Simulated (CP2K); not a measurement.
Runs of CP2K 2026.2 on CdSe. It takes space group F-43m (No. 216, cubic). The conventional cell has a = 6.141 Å, b = 6.141 Å, c = 6.141 Å, α = 90.00°, β = 90.00°, γ = 90.00°. Around Cd (site symmetry -43m) lie 4 Se at 2.66 Å. Around Se (site symmetry -43m) lie 4 Cd at 2.66 Å. Measurements of this composition are mostly on another form, of space group No. 186.

```csv
task,level,potentials or basis,cell,k mesh,smearing,k points reduced by the point group,NGRIDS,points a segment of the path (NPOINTS),bands added on the path,CUTOFF of the grids,gap on the mesh (eV),pressure (GPa)
band structure,PBE,"POTENTIAL_UZH Cd GTH-PBE-q12, Se GTH-PBE-q6; TZVP-MOLOPT-PBE-GTH basis",as given,8 × 8 × 8,fermi-dirac 0.01 eV,yes,4,10,6,450 Ry,(a),(b)
atomic charges,vdW-DF2,"POTENTIAL_UZH Cd GTH-PBE-q12, Se GTH-PBE-q6; TZVP-MOLOPT-PBE-GTH basis",as given,8 × 8 × 8,fermi-dirac 0.05 eV,yes,5,-,-,675 Ry,0.52,5.6
atomic charges,optB88-vdW,"POTENTIAL_UZH Cd GTH-PBE-q12, Se GTH-PBE-q6; TZVP-MOLOPT-PBE-GTH basis",as given,8 × 8 × 8,fermi-dirac 0.05 eV,yes,5,-,-,675 Ry,0.47,(c)
band structure,r2SCAN,"POTENTIAL_UZH Cd GTH-SCAN-q12, Se GTH-SCAN-q6; TZVP-MOLOPT-SCAN-GTH basis",as given,8 × 8 × 8,fermi-dirac 0.1 eV,yes,4,10,6,675 Ry,0.93,-0.1
relaxation of cell and atoms,revPBE+D3,"POTENTIAL_UZH Cd GTH-PBE-q12, Se GTH-PBE-q6; DZVP-MOLOPT-PBE-GTH basis",relaxed,6 × 6 × 6,fermi-dirac 0.05 eV,-,4,-,-,450 Ry,0.70,0.0
```

Alike in all rows: no spin polarisation.

Task: Fill in the values left out.

Result: (a) 0.55; (b) 1.8; (c) 1.7.

Caveats: the basis of atomic orbitals isn't converged, which shifts pressures, moduli and gaps; the potentials were made for another functional, which shifts forces and pressure (some runs); the run breaks the cell's symmetry a little (some runs).

A k mesh can miss the band edges, and the runs leave out spin-orbit coupling on Cd, Se.

Not every run made on this cell is shown here.

Run times: 5 timed runs behind this (inputs of 2 atoms) took 17 to 67 s of wall time each (median 24 s), on 1 to 2 threads of Arm Neoverse V1 or Arm Neoverse V2. Among them: PBE band structure, 17 s on 2 threads; r2SCAN band structure, 36 s on 2 threads; revPBE+D3 cell relaxation, 67 s on one thread. Launch command of the longest: `OMP_NUM_THREADS=1 cp2k.psmp -i cdse_vcrelax.inp -o cdse_vcrelax.out`. This isn't a like-for-like benchmark. The hosts were shared with other jobs, which can slow a run.
